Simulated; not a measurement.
The following input was run with an electronic-structure code.

```yaml
crystal:
  lattice:
    - [-1.83, 1.83, 5.45]
    - [1.83, -1.83, 5.45]
    - [1.83, 1.83, -5.45]
  atoms:
    - { symbol: Hg, position: [0.111, 0.111, 0.0] }
    - { symbol: Hg, position: [0.889, 0.889, 0.0] }
    - { symbol: F, position: [0.323, 0.323, 0.0] }
    - { symbol: F, position: [0.677, 0.677, 0.0] }
basis:
  ecutwfc: 420
kpoints:
  mp_grid: { grid: [8, 8, 8] }
hamiltonian:
  xc: pbe
  dispersion: d3bj
scf:
  occupations: { method: gaussian, width: 0.1 }
output:
  forces: true
  stress: true
  eigenvalues: true
relax:
  adjacent_minimum: "off"
  f_tol: 0.05
  max_steps: 80
  cell: { stress_tol: 0.5 }
```

Run as
```bash
dft run input.yaml --threads 1 --pin off --max-ram 2560MiB --backend cpu --events-out ev --progress --plain --runs-dir out
```

Theory: DFT PBE+D3(BJ), scalar-relativistic, plane waves, PAW.

From the run's log, abridged:

```
Pseudopotentials: kind: paw
Pseudopotential: Hg, paw, valence charge 20, recommended cutoff 420 eV (normal)
Pseudopotential: F, paw, valence charge 7, recommended cutoff 420 eV (normal)
Functional definition: PBE
Crystal: 4 atoms, lattice volume = 73.006 Å³
Basis set: ecut = 420 eV, 1407 PW (Γ), FFT grids on a1+a3, a2+a3, a3, exchange–correlation on 50×50×90 points (8 copies of the dense FFT grid, shifted against one another)
Bands: 33, of which v1, the nominal top of the filled ones, is band 27 counted from 1 (26 counted from 0)
Symmetry: 16 space group operations
Space group: I4/mmm (ITA 139), of the structure as read, at distance tolerance 4.2e-5 Å
k-points: 59 of 512
Initial density: superposition of atomic densities (neutral atoms: chi_scale 0, normalization atom), corrected by the library's trained network
Initial wavefunctions: pseudopotential atomic-orbital guess
Functional: x = pbe(κ = 0.804, μ = 0.21951497), c = pbe(β = 0.06672455)
SCF iter   1: F=—  HF=-29243.434129 eV  |F-HF|=—  |Δ(HF+E_count)|=         —  Δρ=3.10e-3  dr2=4.17e-3  ethr=1.77e-3  ⟨swp⟩=5.8  Hψ=7499  notcnv=0  defer=13
SCF iter   2: F=—  HF=-29243.436346 eV  |F-HF|=—  |Δ(HF+E_count)|=   2.22e-3  Δρ=1.31e-3  dr2=8.65e-4  ethr=7.71e-6  ⟨swp⟩=2.7  Hψ=3776  notcnv=0  defer=15
SCF iter   3: F=—  HF=-29243.436326 eV  |F-HF|=—  |Δ(HF+E_count)|=   1.96e-5  Δρ=4.75e-4  dr2=1.55e-4  ethr=1.60e-6  ⟨swp⟩=2.1  Hψ=2855  notcnv=0  defer=15
SCF iter   4: F=—  HF=-29243.436318 eV  |F-HF|=—  |Δ(HF+E_count)|=   7.99e-6  Δρ=1.69e-4  dr2=1.86e-5  ethr=2.87e-7  ⟨swp⟩=2.1  Hψ=2621  notcnv=0  defer=15
SCF iter   5: F=—  HF=-29243.436264 eV  |F-HF|=—  |Δ(HF+E_count)|=   5.35e-5  Δρ=8.06e-5  dr2=4.72e-6  ethr=3.44e-8  ⟨swp⟩=2.0  Hψ=2982  notcnv=0  defer=15
SCF iter   6: F=—  HF=-29243.436265 eV  |F-HF|=—  |Δ(HF+E_count)|=   3.11e-7  Δρ=2.09e-5  dr2=3.42e-7  ethr=8.75e-9  ⟨swp⟩=2.1  Hψ=2529  notcnv=0  defer=15
SCF iter   7: F=-29243.436265 eV  HF=-29243.436265 eV  |F-HF|=3.27e-10  |Δ(HF+E_count)|=   2.58e-7  Δρ=6.81e-6  dr2=2.85e-8  ethr=1.85e-10  ⟨swp⟩=8.3  Hψ=7933  notcnv=0
SCF 1 converged in 7 iterations: F = -29243.436265 eV  dr2 = 2.85e-8
relax step   1: F+E_penalty+E_count = -29243.43626504 eV  Δ(F+E_penalty+E_count) = +0.000e0 eV  max|allowed force component| = 2.550e0 eV/Å  Δτ_max = 0.0000 Å  P = +2.034 GPa  Ω = 73.006 Å³  (7 SCF iters, dr2 threshold 1.00e-7 eV, accepted)
Crystal: 4 atoms, lattice volume = 75.504 Å³
Basis set: ecut = 420 eV, 1471 PW (Γ), FFT grids on a1+a3, a2+a3, a3, exchange–correlation on 50×50×90 points (8 copies of the dense FFT grid, shifted against one another)
Initial density: handed on by an earlier stage of this run
Initial wavefunctions: those handed on with the density
SCF iter   1: F=—  HF=-29243.683028 eV  |F-HF|=—  |Δ(HF+E_count)|=         —  Δρ=2.38e-2  dr2=2.04e-1  ethr=3.75e-4  ⟨swp⟩=1.4  Hψ=9269  notcnv=0
SCF iter   2: F=—  HF=-29243.617602 eV  |F-HF|=—  |Δ(HF+E_count)|=   6.54e-2  Δρ=1.13e-2  dr2=4.40e-2  ethr=3.75e-4  ⟨swp⟩=3.0  Hψ=3311  notcnv=0
SCF iter   3: F=—  HF=-29243.600744 eV  |F-HF|=—  |Δ(HF+E_count)|=   1.69e-2  Δρ=1.44e-3  dr2=9.18e-4  ethr=8.15e-5  ⟨swp⟩=2.0  Hψ=3085  notcnv=0
SCF iter   4: F=—  HF=-29243.600665 eV  |F-HF|=—  |Δ(HF+E_count)|=   7.87e-5  Δρ=7.23e-4  dr2=2.94e-4  ethr=1.70e-6  ⟨swp⟩=2.0  Hψ=3058  notcnv=0
SCF iter   5: F=—  HF=-29243.600511 eV  |F-HF|=—  |Δ(HF+E_count)|=   1.54e-4  Δρ=2.29e-4  dr2=4.17e-5  ethr=5.45e-7  ⟨swp⟩=2.0  Hψ=3067  notcnv=0
SCF iter   6: F=—  HF=-29243.600519 eV  |F-HF|=—  |Δ(HF+E_count)|=   7.69e-6  Δρ=6.95e-5  dr2=5.35e-6  ethr=7.72e-8  ⟨swp⟩=2.2  Hψ=2734  notcnv=0
SCF iter   7: F=-29243.600524 eV  HF=-29243.600524 eV  |F-HF|=7.14e-7  |Δ(HF+E_count)|=   4.75e-6  Δρ=1.62e-5  dr2=3.17e-7  ethr=7.41e-10  ⟨swp⟩=4.0  Hψ=8934  notcnv=0
SCF 2 converged in 7 iterations: F = -29243.600524 eV  dr2 = 3.17e-7
relax step   2: F+E_penalty+E_count = -29243.60052443 eV  Δ(F+E_penalty+E_count) = -1.643e-1 eV  max|allowed force component| = 8.751e-1 eV/Å  Δτ_max = 0.1128 Å  P = -1.231 GPa  Ω = 75.504 Å³  energy of the carried Pulay correction = -5.788e-3 eV  (7 SCF iters, dr2 threshold 4.00e-7 eV, accepted)
Crystal: 4 atoms, lattice volume = 76.186 Å³
Basis set: ecut = 420 eV, 1511 PW (Γ), FFT grids on a1+a3, a2+a3, a3, exchange–correlation on 50×50×90 points (8 copies of the dense FFT grid, shifted against one another)
SCF iter   1: F=—  HF=-29243.653555 eV  |F-HF|=—  |Δ(HF+E_count)|=         —  Δρ=4.80e-3  dr2=1.39e-2  ethr=2.45e-5  ⟨swp⟩=1.3  Hψ=9158  notcnv=0
SCF iter   2: F=—  HF=-29243.649642 eV  |F-HF|=—  |Δ(HF+E_count)|=   3.91e-3  Δρ=2.37e-3  dr2=2.03e-3  ethr=2.45e-5  ⟨swp⟩=2.0  Hψ=2915  notcnv=0
SCF iter   3: F=—  HF=-29243.649085 eV  |F-HF|=—  |Δ(HF+E_count)|=   5.58e-4  Δρ=8.43e-4  dr2=3.91e-4  ethr=3.77e-6  ⟨swp⟩=2.0  Hψ=2972  notcnv=0
SCF iter   4: F=—  HF=-29243.648894 eV  |F-HF|=—  |Δ(HF+E_count)|=   1.90e-4  Δρ=2.79e-4  dr2=5.99e-5  ethr=7.23e-7  ⟨swp⟩=2.0  Hψ=2285  notcnv=0
SCF iter   5: F=—  HF=-29243.648886 eV  |F-HF|=—  |Δ(HF+E_count)|=   8.39e-6  Δρ=5.99e-5  dr2=5.56e-6  ethr=1.11e-7  ⟨swp⟩=2.9  Hψ=3037  notcnv=0
SCF iter   6: F=—  HF=-29243.648887 eV  |F-HF|=—  |Δ(HF+E_count)|=   8.15e-7  Δρ=2.10e-5  dr2=4.07e-7  ethr=1.03e-8  ⟨swp⟩=2.0  Hψ=2899  notcnv=0
SCF iter   7: F=-29243.648887 eV  HF=-29243.648887 eV  |F-HF|=3.45e-8  |Δ(HF+E_count)|=   3.26e-7  Δρ=4.45e-6  dr2=2.29e-8  ethr=7.41e-10  ⟨swp⟩=5.0  Hψ=7455  notcnv=0
SCF 3 converged in 7 iterations: F = -29243.648887 eV  dr2 = 2.29e-8
relax step   3: F+E_penalty+E_count = -29243.64888726 eV  Δ(F+E_penalty+E_count) = -4.836e-2 eV  max|allowed force component| = 1.666e-1 eV/Å  Δτ_max = 0.0220 Å  P = -1.116 GPa  Ω = 76.186 Å³  energy of the carried Pulay correction = -7.333e-3 eV  (7 SCF iters, dr2 threshold 4.00e-7 eV, accepted)
Crystal: 4 atoms, lattice volume = 76.102 Å³
Basis set: ecut = 420 eV, 1487 PW (Γ), FFT grids on a1+a3, a2+a3, a3, exchange–correlation on 50×50×90 points (8 copies of the dense FFT grid, shifted against one another)
SCF iter   1: F=—  HF=-29243.659743 eV  |F-HF|=—  |Δ(HF+E_count)|=         —  Δρ=2.80e-3  dr2=3.26e-3  ethr=5.80e-6  ⟨swp⟩=2.1  Hψ=9645  notcnv=0
SCF iter   2: F=—  HF=-29243.659058 eV  |F-HF|=—  |Δ(HF+E_count)|=   6.85e-4  Δρ=1.42e-3  dr2=6.91e-4  ethr=5.80e-6  ⟨swp⟩=2.5  Hψ=2943  notcnv=0
SCF iter   3: F=—  HF=-29243.658940 eV  |F-HF|=—  |Δ(HF+E_count)|=   1.19e-4  Δρ=2.55e-4  dr2=3.56e-5  ethr=1.28e-6  ⟨swp⟩=2.0  Hψ=2923  notcnv=0
SCF iter   4: F=—  HF=-29243.658840 eV  |F-HF|=—  |Δ(HF+E_count)|=   9.98e-5  Δρ=1.76e-4  dr2=1.61e-5  ethr=6.59e-8  ⟨swp⟩=2.0  Hψ=3068  notcnv=0
SCF iter   5: F=—  HF=-29243.658838 eV  |F-HF|=—  |Δ(HF+E_count)|=   2.19e-6  Δρ=3.75e-5  dr2=1.20e-6  ethr=2.99e-8  ⟨swp⟩=2.0  Hψ=3063  notcnv=0
SCF iter   6: F=-29243.658839 eV  HF=-29243.658839 eV  |F-HF|=1.74e-7  |Δ(HF+E_count)|=   1.06e-6  Δρ=1.21e-5  dr2=1.52e-7  ethr=7.41e-10  ⟨swp⟩=5.2  Hψ=7671  notcnv=0
SCF 4 converged in 6 iterations: F = -29243.658839 eV  dr2 = 1.52e-7
relax step   4: F+E_penalty+E_count = -29243.65883882 eV  Δ(F+E_penalty+E_count) = -9.952e-3 eV  max|allowed force component| = 2.014e-1 eV/Å  Δτ_max = 0.0116 Å  P = -0.216 GPa  Ω = 76.102 Å³  energy of the carried Pulay correction = -7.145e-3 eV  (6 SCF iters, dr2 threshold 4.00e-7 eV, accepted)
Crystal: 4 atoms, lattice volume = 76.383 Å³
SCF iter   1: F=—  HF=-29243.661459 eV  |F-HF|=—  |Δ(HF+E_count)|=         —  Δρ=2.65e-3  dr2=3.87e-3  ethr=7.12e-6  ⟨swp⟩=2.0  Hψ=8696  notcnv=0
SCF iter   2: F=—  HF=-29243.660386 eV  |F-HF|=—  |Δ(HF+E_count)|=   1.07e-3  Δρ=1.24e-3  dr2=5.82e-4  ethr=7.12e-6  ⟨swp⟩=2.0  Hψ=2927  notcnv=0
SCF iter   3: F=—  HF=-29243.660237 eV  |F-HF|=—  |Δ(HF+E_count)|=   1.49e-4  Δρ=4.47e-4  dr2=7.82e-5  ethr=1.08e-6  ⟨swp⟩=2.0  Hψ=2947  notcnv=0
SCF iter   4: F=—  HF=-29243.660125 eV  |F-HF|=—  |Δ(HF+E_count)|=   1.12e-4  Δρ=1.32e-4  dr2=5.14e-6  ethr=1.45e-7  ⟨swp⟩=2.0  Hψ=3057  notcnv=0
SCF iter   5: F=-29243.660125 eV  HF=-29243.660125 eV  |F-HF|=3.59e-9  |Δ(HF+E_count)|=   3.75e-7  Δρ=2.06e-5  dr2=3.37e-7  ethr=7.41e-10  ⟨swp⟩=3.1  Hψ=7201  notcnv=0
SCF 5 converged in 5 iterations: F = -29243.660125 eV  dr2 = 3.37e-7
relax step   5: F+E_penalty+E_count = -29243.66012479 eV  Δ(F+E_penalty+E_count) = -1.286e-3 eV  max|allowed force component| = 2.790e-2 eV/Å  Δτ_max = 0.0090 Å  P = -0.009 GPa  Ω = 76.383 Å³  energy of the carried Pulay correction = -7.778e-3 eV  (5 SCF iters, dr2 threshold 4.00e-7 eV, accepted)
Initial wavefunctions: pseudopotential atomic-orbital guess (no wavefunctions were taken with the density)
SCF iter   1: F=—  HF=-29243.668933 eV  |F-HF|=—  |Δ(HF+E_count)|=         —  Δρ=5.64e-4  dr2=2.84e-5  ethr=4.14e-7  ⟨swp⟩=3.0  Hψ=12118  notcnv=0
SCF iter   2: F=—  HF=-29243.670160 eV  |F-HF|=—  |Δ(HF+E_count)|=   1.23e-3  Δρ=2.59e-4  dr2=9.25e-6  ethr=5.27e-8  ⟨swp⟩=2.0  Hψ=3067  notcnv=0
SCF iter   3: F=—  HF=-29243.670522 eV  |F-HF|=—  |Δ(HF+E_count)|=   3.61e-4  Δρ=1.28e-4  dr2=1.23e-6  ethr=1.71e-8  ⟨swp⟩=2.0  Hψ=2238  notcnv=0
SCF iter   4: F=—  HF=-29243.670626 eV  |F-HF|=—  |Δ(HF+E_count)|=   1.05e-4  Δρ=5.54e-6  dr2=1.51e-8  ethr=2.27e-9  ⟨swp⟩=2.0  Hψ=3065  notcnv=0
SCF iter   5: F=-29243.670626 eV  HF=-29243.670626 eV  |F-HF|=1.30e-9  |Δ(HF+E_count)|=   1.63e-8  Δρ=1.62e-6  dr2=2.00e-9  ethr=7.41e-12  ⟨swp⟩=4.3  Hψ=6553  notcnv=0
SCF 6 converged in 5 iterations: F = -29243.670626 eV  dr2 = 2.00e-9
SCF converged after 5 iterations
Free energy (F): -29243.670626 eV
Harris-Foulkes:  -29243.670626 eV  (|F-HF|=1.30e-9)
Internal energy: -29243.670626 eV  (E = F + TS)
E sigma→0 (E₀):  -29243.670626 eV
Fermi energy:    8.077566 eV
--- Per-component energies (eV) ---
  E_band       = -996.564245
  E_kinetic    = 1617.639421
  E_local      = -7075.061122  (includes V_loc(G=0)·N_el)
  E_nonlocal   = 294.723660
  E_hartree    = 2953.806948
  E_xc         = -598.368237
  E_vxc        = -726.203097  (∫ρ·V_xc dr)
  E_paw        = -20290.259974  (= ΣΔE_a)
  E_vpaw       = -1015.285371  (= ΣTr[D̂ρ^β])
  E_aug_tail   = 0.005735  (compensation charges beyond the density's cutoff)
  E_ewald      = -6145.347338
  E_disp       = -0.809720  (pairwise vdW)
  E_smearing   =  0.000000  (= −TS)
--- Forces (eV/Å), atoms counted from 1 ---
  atom   1  Hg     0.00000000     0.00000000     0.02752209
  atom   2  Hg     0.00000000     0.00000000    -0.02752209
  atom   3  F      0.00000000     0.00000000     0.01596463
  atom   4  F      0.00000000     0.00000000    -0.01596463
--- Stress (GPa, compression-positive) ---
        0.203512       0.000000       0.000000
        0.000000       0.203512       0.000000
        0.000000       0.000000       0.285859
  P = ⅓ Tr σ = 0.2310 GPa (2.310 kbar)
--- Band table (eV; the first three rows and the last of 59) ---
  k-point 0: bands = ["-105.2305", "-105.2218", "-53.8856", "-53.7136", "-53.6586", "-53.6586", "-53.6435", "-53.6435", "-14.0021", "-13.6536", "0.7845", "2.3851", "2.3851", "2.5914", "2.7626", "2.7776", "2.7776", "3.0637", "3.0893", "3.2897", "3.9141", "3.9942", "5.0373", "5.2820", "5.2820", "5.3398", "5.3398", "11.1446", "13.6130", "16.8178", "16.8178", "19.6161", "20.1404"]
  k-point 1: bands = ["-105.2305", "-105.2218", "-53.8855", "-53.7136", "-53.6589", "-53.6588", "-53.6437", "-53.6437", "-13.9694", "-13.6705", "0.8141", "2.2800", "2.3486", "2.5894", "2.6738", "2.7358", "2.9195", "2.9521", "3.0165", "3.3282", "3.9634", "3.9782", "4.7882", "5.2720", "5.3434", "5.5241", "6.0387", "11.2920", "13.8819", "15.5824", "15.6934", "18.0409", "18.8930"]
  k-point 2: bands = ["-105.2305", "-105.2217", "-53.8852", "-53.7137", "-53.6597", "-53.6595", "-53.6444", "-53.6442", "-13.8923", "-13.7139", "0.8740", "1.9723", "2.2921", "2.4286", "2.7044", "2.7571", "2.8691", "2.9778", "3.1366", "3.4144", "3.9825", "4.0963", "4.9741", "5.2207", "5.3180", "5.9508", "6.6732", "11.6431", "13.6969", "13.9420", "15.4149", "16.6516", "16.9027"]
  k-point 58: bands = ["-105.2305", "-105.2218", "-53.8847", "-53.7146", "-53.6589", "-53.6589", "-53.6432", "-53.6432", "-13.9923", "-13.6592", "0.9878", "1.9831", "1.9831", "2.0875", "2.5055", "2.8535", "3.1147", "3.2367", "3.2567", "3.5439", "3.5439", "4.8445", "4.8445", "5.2128", "5.3511", "5.3511", "6.3924", "8.9303", "15.8432", "17.0736", "17.0736", "19.2182", "19.3326"]
--- Relaxed structure (5 steps of the walk, 5 accepted, 1 SCFs on fresh bases) ---
  F+E_penalty+E_count = -29243.67062635 eV   max|allowed force component| = 2.752e-2 eV/Å   (the final SCF, on the basis selected at the relaxed cell)
  cell:  # Å, volume = 76.3831 Å³
    - [-1.86641275, 1.86641275, 5.48178509]
    - [1.86641275, -1.86641275, 5.48178509]
    - [1.86641275, 1.86641275, -5.48178509]
  atoms:
    - { symbol: Hg, position: [0.11612842, 0.11612842, 0.0] }
    - { symbol: Hg, position: [0.88387157, 0.88387157, 0.0] }
    - { symbol: F, position: [0.31279483, 0.31279483, 0.0] }
    - { symbol: F, position: [0.68720516, 0.68720516, 0.0] }
```

The relaxation met its thresholds.

The run took 41 s on 1 thread of Arm Neoverse V1 (shared host), peak memory 0.4 GiB.

The k mesh is coarse. Spin–orbit coupling is left out, which can shift energies with elements as heavy as these.